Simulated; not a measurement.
Runs of the program on Zr2S4N. The cell holds a slab with vacuum, 14 atoms: a = 7.260 Å, b = 7.260 Å, c = 21.064 Å, α = 90.00°, β = 90.00°, γ = 120.00°.

```csv
level,cutoff (eV),gap on the mesh (eV),largest force (eV/Å),work function (eV)
r2SCAN,500,1.26,(b),5.82
PBE,420,0.95,3.52,(a)
BLYP,420,0.99,3.61,5.46
LDA,420,0.83,3.50,5.94
PBEsol,420,0.88,3.48,5.73
RPBE,420,1.00,3.54,5.59
revPBE,420,0.98,3.54,5.59
```

Alike in all rows: task band structure; potentials or basis built-in PAW; no spin polarisation; cell N2 (tilted) over a bridge site of the (0 0 1) slab of ZrS2, cut from the database cell, not relaxed; k mesh 4 × 4 × 1; smearing fermi-dirac 0.05 eV.

Problem. Estimate the missing entries.

Solution. (a) 5.69; (b) 3.89.

Caveats: the PAW data sets come from PBE, with cores solved anew for the run's functional, which leaves a small shift of forces and pressure (some runs).

A k mesh can miss the band edges, and the runs leave out spin-orbit coupling on Zr.

Time and hardware: 7 timed runs behind this (inputs of 14 atoms) took 67 s to 2.5 min of wall time each (median 73 s), on 4 threads of Arm Neoverse V2. The hosts were shared, so the times are rough. The program was a development build.
